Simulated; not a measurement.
CdTe: pressure and largest V_zz against volume scale

Results calculated with an electronic-structure code, not measured. Periodic Kohn-Sham DFT of a crystal at fixed atoms, scaled to volume_scale times the given cell; pressure positive in compression, energy less spherical unpolarised free atoms, largest_vzz the field gradient of largest size among the nuclei.

The cell before it is scaled or strained (space group P3_121, No. 152):
```
CdTe
1.0
      4.6247     0.0000     0.0000
     -2.3123     4.0051     0.0000
      0.0000     0.0000    10.5000
Cd Te
3 3
Direct
  0.00000 0.49363 0.66667
  0.50637 0.50637 0.00000
  0.49363 0.00000 0.33333
  0.00000 0.49712 0.16667
  0.50288 0.50288 0.50000
  0.49712 0.00000 0.83333
```

Settings of every row: method frozen-core PAW; functional PBE; relativity scalar; k mesh 9x9x4; filling fermi-dirac; smearing width 0.03 eV; wave cutoff 420 eV; paw set soft_2.

Atom start moment: 0 on all atoms.

Limits: field gradient without spin-orbit coupling on heavy atoms; no gap: field gradients move with the k mesh; no spin-orbit coupling on heavy atoms; small gap, it may come from the mesh; the cell comes from a prototype or a list of computed structures and needn't be the stable phase.

```csv
row,volume scale,V (Å³/atom),pressure (GPa),largest V_zz (1e21 V/m^2)
1,0.94,30.469,2.572,-13.046
2,0.96,31.118,1.541,-13.3
3,0.98,31.766,0.626,-13.568
4,0.99,32.09,0.208,-13.704
5,1,32.414,?,?
6,1.01,32.738,-0.558,-13.971
7,1.02,33.062,-0.91,-14.091
```

Question: what pressure and largest V_zz should row 5 give?

Worked fit of pressure. Take u = (V_r/V)^(2/3) − 1 with V_r = 31.928 Å³ an atom, which is twice the finite (Eulerian) strain; such expansions in the strain, on which the Birch-Murnaghan equation of state is built, carry the rest volume and the bulk modulus. The shown rows have u = 0.03167, 0.01728, 0.0034, -0.00337, -0.01656, -0.023. Least squares give pressure = 0.4141 + 61.813 × u + 191.18 × u² + 272 × u³ GPa; a parabola predicts inner rows, each left out in turn, worse (root mean square 0.0017 against 0.00092 GPa). All shown rows lie on it to the printed digit. The pressure vanishes at u = -0.0068, or V = 32.26 Å³ an atom, and there the bulk modulus at fixed shape and fractions is B = −V dP/dV = (2/3)(1 + u) dP/du = 39.2 GPa. Letting shape and atoms relax would as a rule lower it, by much in layered, chain or molecular crystals. The withheld row has u = -0.01002, so the fit gives 0.4141 + 61.813 × (-0.01002) + 191.18 × (-0.01002)² + 272 × (-0.01002)³ = -0.186 GPa.

The calculation gave -0.186 GPa. The fit meets it to the printed digit.

Worked fit of largest V_zz. Take t = volume scale − 0.98. The shown rows have t = -0.04, -0.02, 0, 0.01, 0.03, 0.04. Their means are 0.0033333 and -13.6133 1e21 V/m^2; the sums about the means are S_tt = 0.004533 and S_ty = -0.0597, whose ratio is the slope. Least squares give largest V_zz = −13.5694 − 13.17 × t 1e21 V/m^2. The rows lie off it by -0.003, 0.006, 0.001, -0.003, -0.007, 0.005 (root mean square 0.0046 1e21 V/m^2). The withheld row has t = 0.02, so the fit gives −13.5694 − 13.17 × (0.02) = -13.833 1e21 V/m^2.

The calculation gave -13.841 1e21 V/m^2. The fit lies 0.008 1e21 V/m^2 (0.77 % of the column's range) above it; its largest miss of a shown row is 0.007 1e21 V/m^2.

Time and hardware: 7 timed runs behind this (inputs of 6 atoms) took 9.8 to 54 s of wall time each (median 22 s), on 2 threads of various Arm Neoverse and Intel Xeon processors. Launch command: `dft run input.yaml --threads 2 --pin off --max-ram 6144MiB --backend cpu --events-out ev --progress --plain --runs-dir out`. The hosts were shared, so the times are rough. The program was a development build.
